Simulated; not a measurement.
# HfC: a listed cell, distorted in several ways

How do energy, forces, pressure and gap of HfC change under further strains and shifts, swapped elements, distortions that keep the symmetry? Each case is one self-consistent run.

Method: DFT PBE, scalar-relativistic, plane waves, PAW.

3 further runs of the same task are left out: 3 that didn't finish.

## 1. Starting point

It takes space group P6_3/mmc (No. 194, hexagonal). The conventional cell has a = 3.343 Å, b = 3.343 Å, c = 5.203 Å, α = 90.00°, β = 90.00°, γ = 120.00°. Hf (site symmetry -6m2) has 6 C at 2.33 Å as nearest neighbours. C (site symmetry -3m) has 6 Hf at 2.33 Å as nearest neighbours.

As a file:

```cif
data_structure
_symmetry_space_group_name_H-M 'P6_3/mmc'
_symmetry_Int_Tables_number 194
_cell_length_a 3.3429
_cell_length_b 3.3429
_cell_length_c 5.2027
_cell_angle_alpha 90.000
_cell_angle_beta 90.000
_cell_angle_gamma 120.000
_cell_volume 50.35
loop_
_atom_site_label
_atom_site_type_symbol
_atom_site_symmetry_multiplicity
_atom_site_Wyckoff_symbol
_atom_site_fract_x
_atom_site_fract_y
_atom_site_fract_z
_atom_site_occupancy
Hf1 Hf 2 c 0.66667 0.33333 0.75000 1
C1 C 2 a 0.00000 0.00000 0.00000 1
```

The structure comes from the Materials Project (structure only).

## 2. A distortion that keeps the symmetry

What differs from the listed cell: strain xx, yy, zz, yz, xz, xy = +2.0, +2.0, +3.5, +0.0, +0.0, +0.0 %.

input.yaml reads:

```yaml
crystal:
  lattice:
    - [3.4104922333, 0.0, 0.0]
    - [-1.7052461166, 2.9535729135, 0.0]
    - [0.0, 0.0, 5.3860056142]
  atoms:
    - { symbol: Hf, position: [0.6666666667, 0.3333333333, 0.75] }
    - { symbol: Hf, position: [0.3333333333, 0.6666666667, 0.25] }
    - { symbol: C, position: [0.0, 0.0, 0.0] }
    - { symbol: C, position: [0.0, 0.0, 0.5] }
basis:
  ecutwfc: 420
kpoints:
  mp_grid: { grid: [15, 15, 8] }
hamiltonian:
  xc: pbe
scf:
  occupations: { method: gaussian, width: 0.1 }
output:
  forces: true
  stress: true
  eigenvalues: true
  write_density: true
  write_potential: true
  elf: true
  volumetric_format: npy
```

Launch:

```
$ dft run input.yaml --threads 1 --pin off --max-ram 1331MiB --backend cpu --events-out ev --progress --plain --runs-dir out
```

The program printed, shortened:

```text
Warning: RAYON_NUM_THREADS=1 ignored (pool sized by the plan → 1); use --threads N
[...]
Pseudopotentials: kind: paw
Pseudopotential: Hf, paw, valence charge 26, recommended cutoff 420 eV (normal), Hf.paw
Pseudopotential: C, paw, valence charge 4, recommended cutoff 420 eV (normal), C.paw
Functional definition: PBE
[...]
Crystal: 4 atoms, lattice volume = 54.254 Å³
Basis set: ecut = 420 eV, 1087 PW (Γ), exchange–correlation on 48×48×80 points (8 copies of the dense FFT grid, shifted against one another)
Bands: 36, of which v1, the nominal top of the filled ones, is band 30 counted from 1 (29 counted from 0)
Symmetry: 24 space group operations
Space group: P63/mmc (ITA 194), of the structure as read, at distance tolerance 3.8e-5 Å
k-points: 135 of 1800
[...]
SCF iter   1: F=—  HF=-31947.297493 eV  |F-HF|=—  |Δ(HF+E_count)|=         —  Δρ=8.70e-3  dr2=2.73e-2  ethr=1.77e-3  ⟨swp⟩=3.7  Hψ=14888  notcnv=0
[...]
SCF iter   7: F=-31947.293133 eV  HF=-31947.293133 eV  |F-HF|=2.50e-8  |Δ(HF+E_count)|=   2.34e-7  Δρ=8.56e-6  dr2=4.73e-8  ethr=1.67e-10  ⟨swp⟩=12.2  Hψ=39646  notcnv=0
[...]
SCF converged after 7 iterations
Free energy (F): -31947.293133 eV
[...]
E sigma→0 (E₀):  -31947.291825 eV
Entropy (-TS):   -0.002615 eV (-0.654 meV/atom)
Fermi energy:    19.063843 eV
[...]
--- Forces (eV/Å), atoms counted from 1 ---
  atom   1  Hf    -0.00000000    -0.00000000     0.00000000
  atom   2  Hf     0.00000000     0.00000000     0.00000000
  atom   3  C      0.00000000     0.00000000    -0.00000000
  atom   4  C     -0.00000000    -0.00000000     0.00000000
[...]
--- Stress (GPa, compression-positive) ---
      -15.340791       0.000000       0.000000
       -0.000000     -15.340791       0.000000
        0.000000       0.000000     -15.348587
  P = ⅓ Tr σ = -15.3434 GPa (-153.434 kbar)
--- Band table (eV; the first three rows and the last of 135) ---
[...]
```

Wall time 13 s (1 thread of an x86-64 CPU, shared host); peak memory 0.52 GiB.

Density in a lattice plane of the grid's cell (edges 3.41 and 5.39 Å, at 0.000 of the third edge), which holds C.

Ten even steps from '0' (0.16 e/Å³) to '9' (1.71 e/Å³):
```
8874210000012478
6543100000001345
2221100010001122
1100001222100001
0000001232100000
1000001222100000
2221100111001122
6543100000001345
8874210000012478
9985310000013589
8874210000012478
6543100000001345
2221100111001122
1000001222100000
0000001232100000
1100001222100001
2221100010001122
6543100000001345
8874210000012478
9985310000013589
```
Columns run along the first of these edges and rows up along the second, over one cell in 16 and 20 even steps from the bottom left corner. Atoms in the plane (fractional): C at (0.00, 0.00), C at (0.00, 0.50).

ELF in the same plane.

Ten even steps from '0' (0.01) to '9' (0.80):
```
2489974212479984
7899742111247998
8886421111124688
5543211222112345
3332111232111233
5543211222112345
8876421111124678
7899742111247998
2489974212479984
0279985222589972
2489974212479984
7899742111247998
8876421111124678
5543211222112345
3332111232111233
5543211222112345
8886421111124688
7899742111247998
2489974212479984
0179985323589971
```
Columns run along the first of these edges and rows up along the second, over one cell in 16 and 20 even steps from the bottom left corner. Atoms in the plane (fractional): C at (0.00, 0.00), C at (0.00, 0.50).

Both are smooth fields of the valence electrons: close to the nuclei they are not physical.

Maxima of ELF outside the ion cores: 0.83 beside C, off the lines to its neighbours, 0.8 Å from C.

## 3. A distortion of lower symmetry

Against the listed cell: strain xx, yy, zz, yz, xz, xy = +2.2, +2.1, +0.6, +0.0, +0.0, +0.1 %; atoms moved by 0.06 Å root mean square, at most 0.08 Å.

input.yaml reads:

```yaml
crystal:
  lattice:
    - [3.4149382452, 0.0018385763, 0.0]
    - [-1.7058768688, 2.9546801302, 0.0]
    - [0.0, 0.0, 5.2351789354]
  atoms:
    - { symbol: Hf, position: [0.6957894755, 0.3499203267, 0.75] }
    - { symbol: Hf, position: [0.3042105245, 0.6541308511, 0.25] }
    - { symbol: C, position: [0.0, -0.0020255889, 0.0] }
    - { symbol: C, position: [0.0, -0.0020255889, 0.5] }
basis:
  ecutwfc: 420
kpoints:
  mp_grid: { grid: [12, 12, 8] }
hamiltonian:
  xc: pbe
scf:
  occupations: { method: gaussian, width: 0.1 }
output:
  forces: true
  stress: true
  eigenvalues: true
  populations: true
  write_density: true
  write_potential: true
  elf: true
  volumetric_format: npy
```

Launch:

```
$ dft run input.yaml --threads 1 --pin off --max-ram 1331MiB --backend cpu --events-out ev --progress --plain --runs-dir out
```

The program printed:

```text
Warning: the atoms were moved onto the symmetric positions of the space group found under crystal.symmetry.tolerance 1.0e-5 (fractional; no operation is sought that the atoms, as they stand in a round, miss by more than twice it, and no atom is moved by as much as it), and the run uses the moved positions. Before a round's move an operation carried an atom to 3.41e-10 Å from where it should land, the largest such distance. Atom 0 (counting from 0) moved farthest, by 1.71e-10 Å; the longest move in fractions of the cell, of whichever atom, is 5.0e-6 of the tolerance, in 1 round. To run the atoms as typed, lower crystal.symmetry.tolerance until the operations that they miss are no longer found, or set crystal.symmetry.detect: false (a key that needs symmetry detection or time reversal refuses this as the deck is read). The positions used, in the order of the run's atom list: position: [0.6957894755, 0.34992032665, 0.75]; position: [0.3042105245, 0.65413085115, 0.25]; position: [0.0, -0.0020255889, 0.0]; position: [0.0, -0.0020255889, 0.5]; The lattice was moved too: crystal.lattice misses the space group found at crystal.symmetry.tolerance 1.0e-5 in a digit that the deck types, which is why this is a warning: making the lattice exact moves one of its numbers by a whole unit of that number's last typed decimal, or more. The operation that it misses by the most changes a squared length by the fraction 8.62e-6. The run uses the lattice that is a stretch of the typed one, with no rotation, onto the one that keeps every operation to a double's rounding (on a very oblique basis the stretch itself rounds by more); the deck's lattice vector that moved farthest moved by 7.36e-6 Å. To run the lattice as typed, set crystal.symmetry.tolerance under 8.62e-6, the least fraction by which an operation that the lattice misses changes a squared length (the same key also sets how far an atom may lie from its image, so lowering it can lose operations that the atoms keep only within it), or set crystal.symmetry.detect: false, as for the atoms. crystal.lattice made exact, in Å and degrees: [[3.4149446200068487, 0.0018348912396881994, 0.0], [-1.7058832396465022, 2.954676451999226, 0.0], [0.0, 0.0, 5.2351789354]]. Pasted over the deck's crystal.lattice, beside positions in fractional coordinates, it runs the same cell (given as lengths and angles, that cell in the form's own orientation, a rigid turn of the misfit's size from the one run here, for which a checkpoint.post_process_only pass over this run's state can be refused: where this run relaxes nothing, give such a pass this deck's own crystal.lattice, as typed; behind a relaxation, as crystal.lattice, the state's own cell, identity.cell in its checkpoint.json), and a matrix so pasted ends this notice, except on a very skew basis of the lattice, where the rounding of the pasted numbers themselves can read as a misfit: the cell is then moved again, and that move is told again. The lattice as run is in this notice's lattice.as_run_ang field (Run.prep()["deck_notices"] in Python, the deck_notice line of an events file, deck_notices of dft run --dry-run=json, or deck_notices in record.json in the deck's checkpoint.write directory).
Warning: RAYON_NUM_THREADS=1 ignored (pool sized by the plan → 1); use --threads N
Engine: dft, x86_64-unknown-linux-gnu
Pseudopotentials: kind: paw
Pseudopotential: Hf, paw, valence charge 26, recommended cutoff 420 eV (normal), Hf.paw
Pseudopotential: C, paw, valence charge 4, recommended cutoff 420 eV (normal), C.paw
Functional definition: PBE
  parameter kappa = 0.804
  parameter beta = 0.06672455060314922
  exchange = pbe_x(kappa = kappa, mu = beta*pi^2/3)
  correlation = pbe_c(beta = beta)
Crystal: 4 atoms, lattice volume = 52.840 Å³
Basis set: ecut = 420 eV, 1041 PW (Γ), exchange–correlation on 48×48×72 points (8 copies of the dense FFT grid, shifted against one another)
Bands: 36, of which v1, the nominal top of the filled ones, is band 30 counted from 1 (29 counted from 0)
Symmetry: 4 space group operations
Space group: Ama2 (ITA 40), of the structure as read, at distance tolerance 3.8e-5 Å
k-points: 215 of 1152 (time reversal used)
Non-local potential: Hf, projectors of the file, l = 0: 3, l = 1: 2, l = 2: 2, l = 3: 3
Non-local potential: C, projectors of the file, l = 0: 2, l = 1: 2, l = 2: 1
PAW form: soft (Blöchl's): semilocal exchange-correlation on the pseudo side does not see the compensation charge
PAW one-centre angular grid: Hf, 590 points (default); XC on 64 Gauss nodes
PAW one-centre angular grid: C, 110 points (default); XC on 64 Gauss nodes
Initial density: superposition of atomic densities (neutral atoms: chi_scale 0, normalization atom), corrected by the library's trained network
Initial wavefunctions: pseudopotential atomic-orbital guess
Functional: x = pbe(κ = 0.804, μ = 0.2195149727645171), c = pbe(β = 0.06672455060314922)
SCF iter   1: F=—  HF=-31947.296583 eV  |F-HF|=—  |Δ(HF+E_count)|=         —  Δρ=7.87e-3  dr2=2.20e-2  ethr=1.77e-3  ⟨swp⟩=3.8  Hψ=23768  notcnv=0
preconditioner: auto → Kerker (q_TF=auto, 2.787 Å⁻¹)  [metal: Δε(μ)=0.032 eV  Ē_g=17.221 eV  σ=0.100 eV  W_gap=0.18  n_scr=22 (ndim 8)  ℏωp=38.2 eV  f_vac=0.000  D(μ)=0.60/eV (n_scr^D=2)]
SCF iter   2: F=—  HF=-31947.293902 eV  |F-HF|=—  |Δ(HF+E_count)|=   2.68e-3  Δρ=4.24e-3  dr2=4.66e-3  ethr=3.66e-5  ⟨swp⟩=1.6  Hψ=9853  notcnv=0
SCF iter   3: F=—  HF=-31947.293781 eV  |F-HF|=—  |Δ(HF+E_count)|=   1.20e-4  Δρ=1.03e-3  dr2=3.17e-4  ethr=7.76e-6  ⟨swp⟩=2.0  Hψ=12016  notcnv=0
SCF iter   4: F=—  HF=-31947.293594 eV  |F-HF|=—  |Δ(HF+E_count)|=   1.87e-4  Δρ=4.74e-4  dr2=6.78e-5  ethr=5.29e-7  ⟨swp⟩=2.0  Hψ=13872  notcnv=0
SCF iter   5: F=—  HF=-31947.293636 eV  |F-HF|=—  |Δ(HF+E_count)|=   4.14e-5  Δρ=1.17e-4  dr2=6.45e-6  ethr=1.13e-7  ⟨swp⟩=2.0  Hψ=12149  notcnv=0
SCF iter   6: F=—  HF=-31947.293634 eV  |F-HF|=—  |Δ(HF+E_count)|=   1.38e-6  Δρ=3.25e-5  dr2=6.75e-7  ethr=1.07e-8  ⟨swp⟩=2.0  Hψ=12047  notcnv=0
SCF iter   7: F=-31947.293634 eV  HF=-31947.293634 eV  |F-HF|=2.20e-8  |Δ(HF+E_count)|=   1.98e-7  Δρ=7.94e-6  dr2=4.22e-8  ethr=1.67e-10  ⟨swp⟩=12.3  Hψ=66365  notcnv=0
SCF 1 converged in 7 iterations: F = -31947.293634 eV  dr2 = 4.22e-8
  Residual-converged pass: ⟨swp⟩=1.0  Hψ=8607  notcnv=0  max |occ|·‖R‖ = 7.0e-9 eV (tolerance 1.0e-8 eV)  dr2=4.22e-8  dr2_onsite=1.64e-9  max |Δocc| = 3.9e-11
SCF converged after 7 iterations
Free energy (F): -31947.293634 eV
Harris-Foulkes:  -31947.293634 eV  (|F-HF|=2.20e-8)
Internal energy: -31947.290618 eV  (E = F + TS)
E sigma→0 (E₀):  -31947.292126 eV
Entropy (-TS):   -0.003016 eV (-0.754 meV/atom)
Fermi energy:    19.607480 eV
--- Per-component energies (eV) ---
  E_band       = 157.514314
  E_kinetic    = 1015.987543
  E_local      = -10263.042797  (includes V_loc(G=0)·N_el)
  E_nonlocal   = -2434.886816
  E_hartree    = 4827.145459
  E_xc         = -695.469274
  E_vxc        = -650.828778  (∫ρ·V_xc dr)
  E_paw        = -14051.653898  (= ΣΔE_a)
  E_vpaw       = 2836.002385  (= ΣTr[D̂ρ^β])
  E_aug_tail   = 0.000009  (compensation charges beyond the density's cutoff)
  E_ewald      = -10345.370843
  E_smearing   = -0.003016  (= −TS)
  E_closure    = -0.000000  (closes the sum)
  Σ components = -31947.293634   (vs F -31947.293634, Δ=0.00e0)
--- Forces (eV/Å), atoms counted from 1 ---
  atom   1  Hf    -0.83645850    -0.71865474     0.00000000
  atom   2  Hf     1.04060251     0.36506694     0.00000000
  atom   3  C     -0.10207598     0.17680078     0.00000000
  atom   4  C     -0.10207598     0.17680078     0.00000000
  max |Σ_I F_I| component: 1.38e-5 eV/Å
--- Stress (GPa, compression-positive) ---
      -11.724261       0.711749      -0.000000
        0.711749     -12.546118       0.000000
       -0.000000       0.000000      -5.508322
  P = ⅓ Tr σ = -9.9262 GPa (-99.262 kbar)
--- Band table (eV; the first three rows and the last of 215) ---
  k-point 0: bands = ["-42.1378", "-42.0952", "-11.2049", "-10.7623", "-10.6735", "-10.6428", "-10.6321", "-10.5543", "6.6758", "7.8835", "7.8894", "7.8938", "7.9041", "7.9159", "7.9162", "7.9380", "7.9401", "7.9448", "7.9510", "7.9521", "7.9629", "7.9635", "7.9730", "10.9395", "12.9213", "16.3552", "16.5955", "17.8647", "18.8490", "20.2552", "20.8052", "20.9983", "21.2983", "21.6249", "21.8667", "22.8118"]
  k-point 1: bands = ["-42.1361", "-42.0968", "-11.1819", "-10.7586", "-10.6719", "-10.6471", "-10.6336", "-10.5799", "6.7674", "7.8734", "7.8850", "7.9029", "7.9049", "7.9097", "7.9255", "7.9318", "7.9336", "7.9472", "7.9537", "7.9559", "7.9639", "7.9654", "7.9796", "10.5326", "13.3890", "16.3912", "16.5913", "17.7094", "18.5505", "20.0573", "21.0812", "21.1483", "21.2054", "21.8055", "22.0843", "22.9106"]
  k-point 2: bands = ["-42.1315", "-42.1014", "-11.1159", "-10.7504", "-10.6674", "-10.6593", "-10.6496", "-10.6381", "7.0285", "7.8477", "7.8892", "7.9017", "7.9078", "7.9126", "7.9215", "7.9227", "7.9365", "7.9521", "7.9556", "7.9592", "7.9655", "7.9704", "8.0068", "9.7810", "14.3308", "16.5060", "16.5979", "17.3799", "17.9997", "19.0731", "21.5588", "21.6321", "21.7841", "22.2904", "22.6770", "23.1853"]
  k-point 214: bands = ["-42.1006", "-42.1006", "-11.1732", "-11.1732", "-10.7343", "-10.7343", "-10.6980", "-10.6980", "7.8495", "7.8495", "7.9156", "7.9156", "7.9194", "7.9194", "7.9317", "7.9317", "7.9364", "7.9364", "7.9454", "7.9454", "7.9531", "7.9531", "9.3212", "9.3212", "15.1085", "15.1085", "16.7094", "16.7094", "17.0251", "17.0251", "21.0035", "21.0035", "23.9105", "23.9105", "24.4883", "24.4883"]
--- Löwdin populations: 4 sites ---
  site symbol       q [e]
     0     Hf     25.2935
     1     Hf     25.2935
     2      C      4.6585
     3      C      4.6585
  spilling = 0.001600 (of n_electrons = 60.000000)
```

Run time: 26 s. Hardware: 1 thread, shared host; peak memory 0.6 GiB.

By site:

| atom | Löwdin electrons |
| --- | --- |
| Hf1 | 25.29 |
| Hf2 | 25.29 |
| C3 | 4.66 |
| C4 | 4.66 |

The maps below are laid out on this run's own conventional cell (a, b, c = 5.235, 5.917, 3.412 Å).

Density in a lattice plane of the grid's cell (edges 5.24 and 5.92 Å, at 0.002 of the third edge), which holds Hf and C.

Ten even steps from '0' (0.11 e/Å³) to '9' (30.70 e/Å³):
```
0000000000000000000000
0000000000000000000000
0000000000000000000000
0000000000000000000000
0000000000000001221000
0000000000000014774100
0000000000000026996200
0000000000000014664100
0000000000000001221000
0000000000000000000000
0000122100000000000000
0001466410000000000000
0002699620000000000000
0001477410000000000000
0000122100000000000000
0000000000000000000000
0000000000000000000000
0000000000000000000000
0000000000000000000000
0000000000000000000000
```
Columns run along the first of these edges and rows up along the second, over one cell in 22 and 20 even steps from the bottom left corner. Atoms in the plane (fractional): Hf at (0.75, 0.65), Hf at (0.25, 0.35), C at (0.00, 0.00), C at (0.50, 0.00).

ELF in the same plane.

Ten even steps from ' ' (0.01) to '@' (0.84):
```
--++%%%%**====**%%%%++--++##%%**----**%%##++
@@@@@@%%++----++%%@@@@@@@@%%##==::::==##%%@@
@@@@%%##==----==##%%@@@@%%**--........--**%%
******++--::::--++******--::::--====--::::--
::--------::::--------::..::++%%@@@@%%++::..
  ..::------------::..  ..++%%@@@@@@@@%%++..
  ..::----::::----::..  ..++@@@@@@@@@@@@++..
..::::::........::::::....==%%@@@@@@@@%%==..
..::................::....::++%%@@@@%%++::..
::......--====--......::......--====--......
....::++%%@@@@%%++::....::................::
....==%%@@@@@@@@%%==....::::::........::::::
  ..++@@@@@@@@@@@@++..  ..::----::::----::..
  ..++%%@@@@@@@@%%++..  ..::------------::..
::..::++%%@@@@%%++::..::--------::::--------
**--::::--====--::::--******++--::::--++****
@@%%**--........--**%%@@@@%%##==----==##%%@@
@@@@%%##==::::==##%%@@@@@@@@%%++----++%%@@@@
--++##%%**----**%%##++--++%%%%**====**%%%%++
  ..**%%**====**##**..  ..**##**====**%%**..
```
Columns run along the first of these edges and rows up along the second, over one cell in 22 and 20 even steps from the bottom left corner. Atoms in the plane (fractional): Hf at (0.75, 0.65), Hf at (0.25, 0.35), C at (0.00, 0.00), C at (0.50, 0.00).

Both are smooth fields of the valence electrons: close to the nuclei they are not physical.

Maxima of ELF outside the ion cores: 0.84 beside C, off the lines to its neighbours, 0.8 Å from C.

Sizes of the forces (eV/Å): Hf1 1.10, Hf2 1.10, C3 0.20, C4 0.20.

(Part 1 of 2 ends here.)
